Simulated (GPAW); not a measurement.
# TiMo in GPAW: the effect of target pressure

TiMo:

```xyz
2
Lattice="1.5936 -2.3604 0.0000 1.5936 2.3604 0.0000 0.0000 0.0000 4.2507" Properties=species:S:1:pos:R:3 pbc="T T T"
Mo    0.0000    0.0000    0.0000
Ti    1.5936    0.0000    2.1254
```

The cell comes from a database or a generator and needn't be the stable form of this composition.

Alike in all runs:

* Program: GPAW 26.7.0
* Task: relaxation of cell and atoms
* Functional: PBEsol
* Potentials or basis: PAW data sets generated in the run's folder for this functional
* Cutoff: 600 eV
* Basis: pw
* k mesh: 7 × 7 × 5
* Occupations: fermi-dirac, width 0.05 eV
* Spin: no spin polarisation

Each run relaxes the cell or the atoms first.

```csv
target pressure,target pressure,relaxed volume (Å³/atom)
0 GPa,-,15.37
2 GPa,2 GPa,15.21
5 GPa,5 GPa,14.99
10 GPa,10 GPa,?
20 GPa,20 GPa,14.07
30 GPa,30 GPa,13.56
```

**Question.** What does the run with target pressure 10 GPa give?

**Answer.** Relaxed volume 14.65 Å³/atom.

Worked out: In Murnaghan's law V^(-B') rises as a straight line in P. The other rows fit best with B' = 3.1, V0 = 15.37 Å³/atom and B0 = 197 GPa, which gives 14.66 Å³/atom at 10 GPa, against the run's 14.65.

Caveats: the real-space grid changes only in steps as the cell moves; the volume moved by over 15 % at a fixed basis, so the end points are rough (some runs).

Timing: 6 timed runs behind this (PBEsol cell relaxation; inputs of 2 atoms) took 54 to 73 s of wall time each (median 67 s), on one thread of AMD EPYC 9R45 (Zen 5). The hosts were shared with other jobs.
